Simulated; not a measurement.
CoGe (C2/m), ideal shear of a crystal plane

The calculation used DFT PBEsol, scalar-relativistic, plane waves, PAW. Settings: plane waves to 420 eV, k-mesh 8×10×4 (Γ-centred), Gaussian smearing 0.15 eV. No spin polarisation. A magnetic state may lie lower. Energies are free energies at this smearing, counted from the undisturbed cell; pressure is positive in compression.

The undisturbed cell (relaxed at this level; it needn't be the usual structure):

```yaml
crystal:
  lattice:
    - [0.80134, 0.00000, -4.79743]
    - [0.00000, 3.71335, 0.00000]
    - [11.51895, 0.00000, -0.01204]
  atoms:
    - { symbol: Co, position: [0.00000, 0.00000, 0.53480] }
    - { symbol: Co, position: [0.00000, 0.50000, 0.03480] }
    - { symbol: Co, position: [0.50000, 0.00000, 0.53480] }
    - { symbol: Co, position: [0.50000, 0.50000, 0.03480] }
    - { symbol: Co, position: [0.32701, 0.00000, 0.33758] }
    - { symbol: Co, position: [0.32701, 0.50000, 0.83758] }
    - { symbol: Co, position: [0.67299, 0.00000, 0.73202] }
    - { symbol: Co, position: [0.67299, 0.50000, 0.23202] }
    - { symbol: Ge, position: [0.81894, 0.00000, 0.35143] }
    - { symbol: Ge, position: [0.81894, 0.50000, 0.85143] }
    - { symbol: Ge, position: [0.18106, 0.00000, 0.71817] }
    - { symbol: Ge, position: [0.18106, 0.50000, 0.21817] }
    - { symbol: Ge, position: [0.71857, 0.00000, 0.10437] }
    - { symbol: Ge, position: [0.71857, 0.50000, 0.60437] }
    - { symbol: Ge, position: [0.28143, 0.00000, 0.96523] }
    - { symbol: Ge, position: [0.28143, 0.50000, 0.46523] }
```

The cut lies on the cell's a–b face, a (1 0 0) plane (indices in the standard cell, whose axes needn't be the Cartesian ones shown) of area 18.06 Å², between layers 0.79 Å apart. Vector c is tilted by f times 1·a + 0·b (length 4.864 Å) with the atoms' Cartesian places fixed: one unrelaxed fault a cell. The traction is dγ/du, the slope of γ against the slip u in Å.

```csv
f,γ (mJ/m²),traction (GPa)
0.0000,0,-0.1
0.1000,971,37.5
0.2000,3281,53.5
0.4000,8729,59.0
0.6000,9415,-53.7
0.8000,3563,-59.1
```

Read off the first barrier and the stress needed to climb it, and compare with Frenkel's sinusoid.

The traction changes sign between f = 0.400 and 0.600, so by linear interpolation the first maximum lies at f = 0.505, a slip of 2.45 Å, with γ ≈ 10460 mJ/m², which stands in for the unstable fault energy γ_us, and the steepest sampled slope before it is 59.0 GPa. A sinusoid γ = γ_us sin²(πu/λ) with its maximum there has λ = 4.91 Å and a largest slope πγ_us/λ = 66.9 GPa (1 mJ/m² per Å = 0.01 GPa).

Is there a metastable fault on this line?

Apart from points where γ returns to about zero, no local minimum shows among the samples, so at this sampling the line offers no fault for a dislocation to split on; a fault can still lie off the line.

The cut is rigid; relaxing the faces lowers these energies and usually the stresses.

In a metal these slopes depend on the k mesh and the smearing.

Cost: 6 runs of about 19 core-minutes in all, on Intel Xeon 6975P-C (Granite Rapids) (shared hosts).